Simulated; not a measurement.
CaMn2P2:

```
Mn Ca P
1.0
     3.79455    0.00000    0.00000
    -1.89728    3.28618    0.00000
     0.00000    0.00000    6.78174
Mn Ca P
2 1 2
Direct
  0.66667 0.33333 0.38335
  0.33333 0.66667 0.61665
  0.00000 0.00000 0.00000
  0.33333 0.66667 0.28199
  0.66667 0.33333 0.71801
```

The cell is a database's computed one.

Base run:

- Program: an electronic-structure code
- Functional: PBE
- Potentials or basis: built-in PAW
- Cutoff: 420 eV (not typed: the program's choice for these potentials)
- k mesh: 8 × 8 × 4
- Occupations: gaussian, width 0.015 eV
- Spin: collinear spin, ferromagnetic start
- Starting moments: [4.0, 4.0, 0.0, 0.0, 0.0] μB

Its results: band gap on the k mesh none (metal or under the smearing width); pressure -0.5 GPa; net moment 3.89 μB per cell; site moments Mn +1.87; Ca -0.00; P -0.08 μB; largest force 0.052 eV/Å.

The run is repeated on the same cell with these changes: functional from PBE to LDA; occupations from gaussian, width 0.015 eV to fermi-dirac, width 0.05 eV. What comes out?

Band gap on the k mesh none (metal or under the smearing width); pressure -9.3 GPa; net moment 3.45 μB per cell; site moments Mn +1.65; Ca -0.00; P -0.06 μB; largest force 0.617 eV/Å.

Caveats: only a ferromagnetic start was run, and an antiferromagnetic order may lie lower in energy; the PAW data sets come from PBE, with cores solved anew for the run's functional, which leaves a small shift of forces and pressure (some runs).

Wall times with 5 atoms in the input: PBE single point, 20 s; LDA band structure, 52 s. They ran on 2 threads of Intel Xeon at 2.5 GHz (Skylake/Cascade Lake). Launch command: `dft run input.yaml --threads 2 --pin off --max-ram 5632MiB --backend cpu --events-out ev --progress --plain --runs-dir out`. The times give a sense of scale, and aren't a controlled comparison. The hosts were shared with other jobs. The program was a development build.
